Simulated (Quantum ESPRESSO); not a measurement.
**SbPt under changes of volume**

One of the cells (20.103 Å³/atom); the others are scaled copies at fixed shape and fractional positions:

```
Pt Sb
1.0
     4.12000    0.00000    0.00000
    -2.06000    3.56802    0.00000
     0.00000    0.00000    5.47000
Pt Sb
2 2
Direct
  0.00000 0.00000 0.50000
  0.00000 0.00000 0.00000
  0.66667 0.33333 0.75000
  0.33333 0.66667 0.25000
```

| Quantity | Value |
| --- | --- |
| Program | Quantum ESPRESSO 7.5 |
| Functional | PBE |
| Potentials or basis | SSSP 1.3 efficiency PBE |
| Cutoff | 748 eV |
| Density cutoff | 5987 eV |
| k mesh | 8 × 8 × 5 |
| Occupations | fermi-dirac, width 0.05 eV |
| Spin | no spin polarisation |

```tsv
volume (Å³/atom)	energy over the lowest point (meV/atom)	pressure (GPa)
18.896	154.03	21.6
19.299	105.70	17.1
19.701	68.01	13.1
20.103	?	?
20.505	19.33	6.5
20.907	6.35	3.7
21.309	0.00	1.1
```

What does the run at 20.103 Å³/atom give?

Energy over the lowest point 39.59 meV/atom; pressure 9.6 GPa.

Worked out: A Birch-Murnaghan fit of order 3 (a polynomial in V^(-2/3)) to the other rows has its minimum at 21.55 Å³/atom, just outside them, with B0 = V·E''(V) = 115 GPa and B' = 5.3 at fixed shape and positions, which overstates the stiffness. It gives 39.53 meV/atom at 20.103 Å³/atom, against the run's 39.59, and -dE/dV = 9.6 GPa, against 9.6.

Energies are extrapolated to zero smearing.

Timing: 7 timed runs behind this (PBE single point; inputs of 4 atoms) took 2.4 to 2.7 min of wall time each (median 2.6 min), on 2 threads of Arm Neoverse V1. Launch command: `OMP_NUM_THREADS=2 pw.x -in pw.in > pw.out`. The hosts were shared with other jobs, which can slow a run.
